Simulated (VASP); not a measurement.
# Cu3O2 (I4/mmm) in VASP: equation of state

How stiff is Cu3O2 in PBEsol, and what volume does it want? The cell is scaled to several volumes.

Everything below comes from runs of VASP 6.6.1. Logs are shortened: lines on timing, memory, paths and dates and some standing lists are left out, and cuts for length are marked.

### 1 The crystal as given

It takes space group I4/mmm (No. 139, tetragonal). The conventional cell has a = 4.046 Å, b = 4.046 Å, c = 7.347 Å, α = 90.00°, β = 90.00°, γ = 90.00°. Around Cu (site symmetry 4/mmm) lie 4 O at 2.02 Å. Cu (site symmetry -4m2) has 2 O at 1.84 Å as nearest neighbours. Around O (site symmetry mmm) lie 4 Cu at 1.84 to 2.02 Å.

The cell comes from a database or a generator and needn't be the stable form of this composition.

### 2 Equation of state, PBEsol, 11.31 Å³/atom (volume scaled by 0.94)

INCAR reads:

```
SYSTEM = Cu3O2
  PREC = Accurate
  ENCUT = 520
  EDIFF = 1E-7
  ISMEAR = -1
  SIGMA = 0.05
  LREAL = .FALSE.
  LASPH = .TRUE.
  NELM = 80
  ALGO = Normal
  ISIF = 2
  LWAVE = .FALSE.
  LCHARG = .FALSE.
  GGA = PS
  NBANDS = 30
  KPAR = 2
```

KPOINTS reads:

```
regular mesh
0
G
  9 9 9
  0 0 0
```

POSCAR reads:

```
Cu3O2
1.0
   -1.9816850654      1.9816850654      3.5986241819
    1.9816850654     -1.9816850654      3.5986241819
    1.9816850654      1.9816850654     -3.5986241819
Cu O
3 2
Direct
    0.0000000000      0.0000000000      0.0000000000
    0.7500000000      0.2500000000      0.5000000000
    0.2500000000      0.7500000000      0.5000000000
    0.5000000000      0.0000000000      0.5000000000
    0.0000000000      0.5000000000      0.5000000000
```

Potentials or basis: VASP PAW PBE potentials, release 64 (Cu, O).

Launch:

```console
> cat potpaw_PBE.64/Cu/POTCAR potpaw_PBE.64/O/POTCAR > POTCAR
> mpirun -np 2 vasp_std > vasp.out
```

OUTCAR:

```text
SYSTEM = Cu3O2
   PREC = Accurate
   ENCUT = 520
   EDIFF = 1E-7
   ISMEAR = -1
   LREAL = .FALSE.
   LASPH = .TRUE.
   NELM = 80
   ISIF = 2
   GGA = PS

 Found     75 irreducible k-points:

 Following reciprocal coordinates:
            Coordinates               Weight
  0.000000  0.000000  0.000000      1.000000
  0.111111 -0.000000  0.000000      8.000000
  0.222222  0.000000  0.000000      8.000000
  0.333333  0.000000 -0.000000      8.000000
  0.444444  0.000000  0.000000      8.000000
  0.111111  0.111111  0.000000      8.000000
   k-points           NKPTS =     75   k-points in BZ     NKDIM =     75   number of bands    NBANDS=     30
   number of dos      NEDOS =    301   number of ions     NIONS =      5
   total plane-waves  NPLWV =  46656
   dimension x,y,z NGX =    36 NGY =   36 NGZ =   36
   dimension x,y,z NGXF=    72 NGYF=   72 NGZF=   72
   ions per type =               3   2
   NGX,Y,Z   is equivalent  to a cutoff of  13.12, 13.12, 13.12 a.u.
   NGXF,Y,Z  is equivalent  to a cutoff of  26.24, 26.24, 26.24 a.u.
 SYSTEM =  Cu3O2
   PREC   = accura    normal or accurate (medium, high low for compatibility)
   ISTART =      0    job   : 0-new  1-cont  2-samecut
   ICHARG =      2    charge: 1-file 2-atom 10-const
   ISPIN  =      1    spin polarized calculation?
   LNONCOLLINEAR =      F non collinear calculations
   LSORBIT =      F    spin-orbit coupling
   LASPH  =      T    aspherical Exc in radial PAW
   ENCUT  =  520.0 eV  38.22 Ry    6.18 a.u.   8.48  8.48  8.48*2*pi/ulx,y,z
   NELM   =     80;   NELMIN=  2; NELMDL= -5     # of ELM steps
   EDIFF  = 0.1E-06   stopping-criterion for ELM
   LREAL  =      F    real-space projection
   EDIFFG = 0.1E-05   stopping-criterion for IOM
   NSW    =      0    number of steps for IOM
   IBRION =     -1    ionic relax: 0-MD 1-quasi-New 2-CG
   NFREE  =      0    steps in history (QN), initial steepest desc. (CG)
   ISIF   =      2    stress and relaxation
   ISYM   =      2    0-nonsym 1-usesym 2-fastsym
   POTIM  = 0.5000    time-step for ionic-motion
   TEBEG  =    0.0;   TEEND  =   0.0 temperature during run
   PSTRESS=    0.0 pullay stress
   NELECT =      45.0000    total number of electrons
   NUPDOWN=      -1.0000    fix difference up-down
   EMIN   =  10.00;   EMAX   =-10.00  energy-range for DOS
   EFERMI =   0.00;   METHOD = LEGACY
   ISMEAR =    -1;   SIGMA  =   0.05  broadening in eV -4-tet -1-fermi 0-gaus
   EFERMI_NEDOS =   21; number of points for ismear=-14 and -15
   IALGO  =     38    algorithm
   IMIX   =      4    mixing-type and parameters
     AMIX     =   0.40;   BMIX     =  1.00
     AMIX_MAG =   1.60;   BMIX_MAG =  1.00
  volume/ion in A,a.u.               =      11.31        76.29
  Fermi-wavevector in a.u.,A,eV,Ry     =   1.517250  2.867186 31.321249  2.302047
  Thomas-Fermi vector in A             =   2.626530
   LORBIT       =      0    0 simple, 1 ext, 2 COOP (PROOUT), +10 PAW based schemes
   GGA     = PS    functional components
   LHFCALC =     F    Hartree Fock is set to
   AEXX    =    0.0000 exact exchange contribution
   IVDW    =     0    specifies the selected vdW correction
   LEPSILON=     F    determine dielectric tensor
   LRPA    =     F    only Hartree local field effects (RPA)
 non-spin polarized calculation
  energy-cutoff  :      520.00
  volume of cell :       56.53
 maximum number of plane-waves:      1557
 NGX is ok and might be reduce to    36
   NGX = 17   NGY = 17   NGZ = 17

 number of electron      44.9999992 magnetization

 Free energy of the ion-electron system (eV)
  ---------------------------------------------------
  ext. energy  EPLUGINS =         0.00000000
  ---------------------------------------------------
  free energy    TOTEN  =       -24.97480106 eV

  energy without entropy =      -24.95907291  energy(sigma->0) =      -24.96693698

 E-fermi :   4.9367     XC(G=0): -11.7570

 val. band max:        4.9175326390   @ k =  -0.2222   0.1111  -0.0000
 cond. band min:       4.9426767467   @ k =  -0.3333  -0.3333   0.1111
 fundamental gap:      0.0251441077
 Fermi energy:         4.9366769907

 k-point     1 :       0.0000    0.0000    0.0000
  band No.  band energies     occupation
      1     -14.6501      2.00000
      2     -13.2248      2.00000
      3      -2.1451      2.00000
      4      -1.1221      2.00000
      5      -1.1221      2.00000
      6      -0.4597      2.00000
      7      -0.1354      2.00000
      8       1.5505      2.00000
      9       1.6868      2.00000
     10       1.6868      2.00000
     11       1.7879      2.00000
     12       2.3827      2.00000
     13       2.3827      2.00000
     14       2.5003      2.00000
     15       2.5648      2.00000
     16       2.6498      2.00000
     17       2.8908      2.00000
     18       2.8908      2.00000
     19       3.1843      2.00000
     20       3.3558      2.00000
     21       4.0714      2.00000
     22       4.0714      2.00000
     23       5.3720      0.00033
     24       5.5367      0.00001
     25      10.0898      0.00000
     26      10.0898      0.00000
     27      12.1128      0.00000
     28      12.3079      0.00000
     29      15.9681      0.00000
     30      16.1479      0.00000

 k-point     2 :       0.1111   -0.0000    0.0000
  band No.  band energies     occupation
      1     -14.6002      2.00000
      2     -13.2579      2.00000
      3      -2.1228      2.00000
      4      -1.2301      2.00000
      5      -1.0728      2.00000
      6      -0.6088      2.00000
      7      -0.0311      2.00000
      8       1.4307      2.00000
      9       1.6550      2.00000
     10       1.6631      2.00000
     11       1.7933      2.00000
     12       1.9828      2.00000
     13       2.2881      2.00000
     14       2.5647      2.00000
     15       2.6658      2.00000
     16       2.7742      2.00000
     17       2.9740      2.00000
     18       3.0036      2.00000
     19       3.3149      2.00000
     20       3.3534      2.00000
     21       4.0731      2.00000
     22       4.0875      2.00000
     23       5.2286      0.00581
     24       5.7541      0.00000
     25       9.5791      0.00000
     26      10.2949      0.00000
     27      12.0568      0.00000
     28      13.2682      0.00000
     29      15.5373      0.00000
     30      16.9053      0.00000

 k-point     3 :       0.2222    0.0000    0.0000
  band No.  band energies     occupation
      1     -14.4589      2.00000
      2     -13.3566      2.00000
      3      -2.0558      2.00000
      4      -1.5026      2.00000
      5      -0.9295      2.00000
      6      -0.8983      2.00000
      7       0.1625      2.00000
      8       1.0929      2.00000
      9       1.3740      2.00000
     10       1.6074      2.00000
     11       1.8254      2.00000
     12       1.9644      2.00000
     13       2.2725      2.00000
     14       2.5444      2.00000
     15       2.7315      2.00000
     16       2.7437      2.00000
     17       3.0042      2.00000
     18       3.0850      2.00000
     19       3.2485      2.00000
     20       3.7574      2.00000
     21       4.0657      2.00000
     22       4.1449      2.00000
     23       4.8691      1.58885
     24       6.3460      0.00000
     25       8.9228      0.00000
     26      10.8775      0.00000
     27      12.4465      0.00000
     28      14.0890      0.00000
     29      15.6577      0.00000
     30      16.4990      0.00000

 k-point     4 :       0.3333    0.0000   -0.0000
  band No.  band energies     occupation
      1     -14.2501      2.00000
      2     -13.5170      2.00000
      3      -1.9458      2.00000
      4      -1.8066      2.00000
      5      -1.2063      2.00000
      6      -0.7104      2.00000
      7       0.3679      2.00000
      8       0.6834      2.00000
      9       1.1911      2.00000
     10       1.5615      2.00000
     11       1.8654      2.00000
     12       2.0028      2.00000
     13       2.3456      2.00000
     14       2.4996      2.00000
     15       2.7635      2.00000
     16       2.7808      2.00000
     17       2.9304      2.00000
     18       2.9866      2.00000
     19       3.2931      2.00000
     20       3.8638      2.00000
     21       3.9579      2.00000
     22       4.2354      2.00000
     23       4.6645      1.99138
     24       7.1097      0.00000
     25       8.5543      0.00000
     26      11.7553      0.00000
     27      12.9474      0.00000
     28      13.9981      0.00000
     29      15.2916      0.00000
     30      15.8042      0.00000

 k-point     5 :       0.4444    0.0000    0.0000
  band No.  band energies     occupation
      1     -14.0162      2.00000
      2     -13.7189      2.00000
      3      -2.0032      2.00000
      4      -1.8046      2.00000
      5      -1.4574      2.00000
      6      -0.4831      2.00000
      7       0.3479      2.00000
      8       0.4977      2.00000
      9       1.1787      2.00000
     10       1.5324      2.00000
     11       1.8645      2.00000
     12       1.9738      2.00000
     13       2.4424      2.00000
     14       2.5742      2.00000
     15       2.7480      2.00000
     16       2.7672      2.00000
     17       2.8647      2.00000
     18       2.8883      2.00000
     19       3.3203      2.00000
     20       3.5987      2.00000
     21       3.9431      2.00000
     22       4.3047      1.99999
     23       4.7246      1.97166
     24       7.7373      0.00000
     25       8.3500      0.00000
     26      12.8041      0.00000
     27      13.3148      0.00000
     28      13.6189      0.00000
     29      14.1172      0.00000
     30      15.9143      0.00000

 k-point     6 :       0.1111    0.1111    0.0000
  band No.  band energies     occupation
      1     -14.5278      2.00000
      2     -13.3144      2.00000
      3      -1.9813      2.00000
      4      -1.2891      2.00000
      5      -1.0355      2.00000
      6      -0.9448      2.00000
      7       0.0697      2.00000
      8       1.2004      2.00000
      9       1.5414      2.00000
     10       1.6616      2.00000
     11       1.7737      2.00000
     12       1.9943      2.00000
     13       2.1400      2.00000
     14       2.5621      2.00000
     15       2.6695      2.00000
     16       2.7422      2.00000
     17       3.0271      2.00000
     18       3.2519      2.00000
     19       3.2684      2.00000
     20       3.6332      2.00000
     21       4.0238      2.00000
     22       4.0599      2.00000
     23       5.0879      0.09274
     24       6.1542      0.00000
     25       9.1422      0.00000
     26      10.6437      0.00000
     27      12.0053      0.00000
     28      13.9486      0.00000
     29      15.2803      0.00000
     30      16.8195      0.00000

 [... further k-points ...]

------------------------ aborting loop because EDIFF is reached ----------------------------------------

  FORCE on cell =-STRESS in cart. coord.  units (eV):
  Direction    XX          YY          ZZ          XY          YZ          ZX
  --------------------------------------------------------------------------------------
  -------------------------------------------------------------------------------------
  Total        0.5824421      0.5824421      2.5815763      0.0000000      0.0000000      0.0000000
  in kB       16.5081192     16.5081192     73.1694505      0.0000000      0.0000000      0.0000000
  external PRESSURE =      35.3952296 kB  Pullay stress =       0.0000000 kB

 VOLUME and BASIS-vectors are now :
 -----------------------------------------------------------------------------
  energy-cutoff  :      520.00
  volume of cell :       56.53
      direct lattice vectors                 reciprocal lattice vectors
    -1.981685065  1.981685065  3.598624182     0.000000000  0.252310525  0.138941989
     1.981685065 -1.981685065  3.598624182     0.252310525  0.000000000  0.138941989
     1.981685065  1.981685065 -3.598624182     0.252310525  0.252310525  0.000000000

 POSITION                                       TOTAL-FORCE (eV/Angst)
 -----------------------------------------------------------------------------------
      0.00000      0.00000      0.00000         0.000000     -0.000000     -0.000000
     -0.00000      1.98169      1.79931        -0.000000      0.000000      0.000000
      1.98169     -0.00000      1.79931        -0.000000      0.000000      0.000000
      0.00000      1.98169      0.00000         0.000000     -0.000000     -0.000000
      1.98169      0.00000      0.00000         0.000000     -0.000000     -0.000000
 -----------------------------------------------------------------------------------
    total drift:                                0.000000      0.000000      0.000000

  FREE ENERGIE OF THE ION-ELECTRON SYSTEM (eV)
  ---------------------------------------------------
  free  energy   TOTEN  =       -24.9748010572 eV

  energy  without entropy=      -24.9590729091  energy(sigma->0) =      -24.96693698
```

Run time: 46 s. Hardware: 2 MPI ranks of Intel Xeon 6975P-C (Granite Rapids), shared host; peak memory 0.25 GiB.

What came out:

- Free energy: -24.9748 eV
- Pressure: 3.5 GPa
- Band gap on the k mesh: none (metal or under the smearing width)

Caveat: the PAW data sets were made with another functional, which shifts forces and pressure a little; an odd number of electrons without spin polarisation forces a metal; a magnetic or distorted state may lie lower; the run has no spin polarisation; semilocal functionals often make such compounds metallic where correlation or magnetic order opens a gap, which also shifts bond lengths.

### 3 Equation of state, PBEsol, 11.55 Å³/atom (volume scaled by 0.96)

INCAR is that of step 2.

KPOINTS is that of step 2.

Edit POSCAR of step 2 so:

```diff
@@ -2,5 +2,5 @@
 1.0
-   -1.9816850654      1.9816850654      3.5986241819
-    1.9816850654     -1.9816850654      3.5986241819
-    1.9816850654      1.9816850654     -3.5986241819
+   -1.9956410538      1.9956410538      3.6239674407
+    1.9956410538     -1.9956410538      3.6239674407
+    1.9956410538      1.9956410538     -3.6239674407
 Cu O
```

Potentials or basis: VASP PAW PBE potentials, release 64 (Cu, O).

Launch:

```console
> cat potpaw_PBE.64/Cu/POTCAR potpaw_PBE.64/O/POTCAR > POTCAR
> mpirun -np 2 vasp_std > vasp.out
```

It took 44 s on 2 MPI ranks of Intel Xeon 6975P-C (Granite Rapids), shared host; peak memory 0.25 GiB.

Results (log left out):

```
Free energy            : -24.9900 eV
Pressure               : 0.2 GPa
Band gap on the k mesh : none (metal or under the smearing width)
```

Caveat: the PAW data sets were made with another functional, which shifts forces and pressure a little; an odd number of electrons without spin polarisation forces a metal; a magnetic or distorted state may lie lower; the run has no spin polarisation; semilocal functionals often make such compounds metallic where correlation or magnetic order opens a gap, which also shifts bond lengths.

(Continued in part 2 of 2.)
